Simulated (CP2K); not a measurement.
Runs of CP2K 2026.2 on SrC2. It takes space group I4/mmm (No. 139, tetragonal). Conventional cell: a = 4.114 Å, b = 4.114 Å, c = 6.766 Å, α = 90.00°, β = 90.00°, γ = 90.00°. Sr (site symmetry 4/mmm) has 10 C at 2.79 to 2.97 Å as nearest neighbours. Around C (site symmetry 4mm) lie 1 C at 1.19 Å. 

```csv
level,potentials or basis,smearing,EPS_DEFAULT,NGRIDS,points a segment of the path (NPOINTS),bands added on the path,CUTOFF of the grids,gap on the mesh (eV),pressure (GPa),largest force (eV/Å)
r2SCAN,"POTENTIAL_UZH Sr GTH-SCAN-q10, C GTH-SCAN-q4; TZVP-MOLOPT-SCAN-GTH basis",fermi-dirac 0.01 eV,1.0E-9,4,6,2,1300 Ry,2.35,6.2,5.88
LDA,"GTH_POTENTIALS Sr GTH-PADE-q10, C GTH-PADE-q4; TZVP-MOLOPT-PBE-GTH basis",fermi-dirac 0.01 eV,1.0E-9,5,8,4,600 Ry,1.84,2.9,(a)
r2SCAN,"POTENTIAL_UZH Sr GTH-SCAN-q10, C GTH-SCAN-q4; TZVP-MOLOPT-SCAN-GTH basis",fermi-dirac 0.0259 eV,1.0E-10,5,10,4,1300 Ry,2.35,6.2,5.88
TASK,"POTENTIAL_UZH Sr GTH-SCAN-q10, C GTH-SCAN-q4; TZVP-MOLOPT-SCAN-GTH basis",fermi-dirac 0.01 eV,1.0E-9,4,6,6,1300 Ry,2.92,13.2,5.20
SCAN,"POTENTIAL_UZH Sr GTH-SCAN-q10, C GTH-SCAN-q4; TZVP-MOLOPT-SCAN-GTH basis",fermi-dirac 0.05 eV,1.0E-9,5,8,6,1300 Ry,2.37,5.8,(b)
```

Alike in all rows: task band structure; no spin polarisation; cell as given; k mesh 9 × 9 × 9.

Question: Fill in the values left out.

Answer: (a) 5.97; (b) 5.79.

Caveats: the basis of atomic orbitals isn't converged, which shifts pressures, moduli and gaps; forces of over 1 eV/Å show positions far from the minimum, so gaps and moduli don't describe the material at rest (some runs); the potentials were made for another functional, which shifts forces and pressure (some runs).

A k mesh can miss the band edges, and the runs leave out spin-orbit coupling on Sr.

Not every run made on this cell is shown here.

Wall times with 3 atoms in the input: LDA band structure, 51 s; SCAN band structure, 1.9 min; r2SCAN band structure (2 runs), 1.7 to 2.1 min each; TASK band structure, 2.6 min. They ran on one thread of AMD EPYC 7R43 (Zen 3) or Arm Neoverse V2. Launch command: `OMP_NUM_THREADS=1 cp2k.psmp -i src2_bands.inp -o src2_bands.out`. The times give a sense of scale, and aren't a controlled comparison. The hosts were shared, so the times are rough.
